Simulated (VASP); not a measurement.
Input of a VASP 6.6.1 run:

INCAR

```
SYSTEM = Sr3SnO
AGGAC    = 1.0          
AGGAX    = 1.0          
ALDAC    = 0.0          
ALDAX    = 1.0          
ALGO     = Normal         ! electronic algorithm
EDIFF    = 1E-6           ! SCF threshold, eV
EDIFFG   = -0.02          ! ionic threshold
ENCUT    = 600            ! plane-wave cutoff, eV
GGA      = B5             ! functional
IBRION   = 2              ! ionic algorithm
ISIF     = 3              ! what is computed and relaxed
ISMEAR   = -1             ! smearing method
IVDW     = 11             ! dispersion correction
LASPH    = .True.         ! aspherical terms in the spheres
LCHARG   = .False.        ! write CHGCAR
LREAL    = .False.        ! projectors in reciprocal space
LWAVE    = .False.        ! write WAVECAR
NELM     = 60             ! most SCF steps
NSW      = 40             ! ionic steps
PREC     = Accurate       ! precision mode
SIGMA    = 0.05           ! smearing width, eV
VDW_S6   = 1.0          
VDW_S8   = 1.682        
VDW_SR   = 1.094        
VDW_SR8  = 1.0
```

The input KPOINTS:

```
k-points
0
Gamma
  5 5 5
  0 0 0
```

POSCAR

```
Sr3SnO
1.0
    5.1200000000      0.0000000000      0.0000000000
    0.0000000000      5.1200000000      0.0000000000
    0.0000000000      0.0000000000      5.1200000000
Sn Sr O
1 3 1
Direct
    0.0000000000      0.0000000000      0.0000000000
    0.5000000000      0.5000000000      0.0000000000
    0.5000000000      0.0000000000      0.5000000000
    0.0000000000      0.5000000000      0.5000000000
    0.5000000000      0.5000000000      0.5000000000
```

Potentials or basis: VASP PAW PBE potentials, release 64 (Sn_d, Sr_sv, O).

Command:

```sh
$ cat potpaw_PBE.64/Sn_d/POTCAR potpaw_PBE.64/Sr_sv/POTCAR potpaw_PBE.64/O/POTCAR > POTCAR
$ mpirun -np 1 vasp_std > vasp.out
```

Estimate the relaxed cell.

a = 5.137 Å, b = 5.137 Å, c = 5.137 Å, α = 90.00°, β = 90.00°, γ = 90.00°.

What does it give for the space group after relaxing (to 0.05 Å)?

Pm-3m (No. 221).

What does it give for the band gap on the k mesh?

None (metal or under the smearing width).

Estimate the dispersion energy per atom.

-0.375 eV.

Final structure:
```cif
data_structure
_symmetry_space_group_name_H-M 'P 1'
_symmetry_Int_Tables_number 1
_cell_length_a 5.1374
_cell_length_b 5.1374
_cell_length_c 5.1374
_cell_angle_alpha 90.000
_cell_angle_beta 90.000
_cell_angle_gamma 90.000
_cell_volume 135.59
loop_
_atom_site_label
_atom_site_type_symbol
_atom_site_fract_x
_atom_site_fract_y
_atom_site_fract_z
_atom_site_occupancy
Sn1 Sn 0.00000 0.00000 0.00000 1
Sr1 Sr 0.50000 0.50000 0.00000 1
Sr2 Sr 0.50000 0.00000 0.50000 1
Sr3 Sr 0.00000 0.50000 0.50000 1
O1 O 0.50000 0.50000 0.50000 1
```

 Zero-point motion and thermal expansion aren't in these numbers.

Time and hardware: the BLYP+D3 cell relaxation behind this (5 atoms in its input) needed 1.7 min (wall time) on one MPI rank of Intel Xeon Platinum 8375C (Ice Lake). The host was shared with other jobs, which can slow a run.
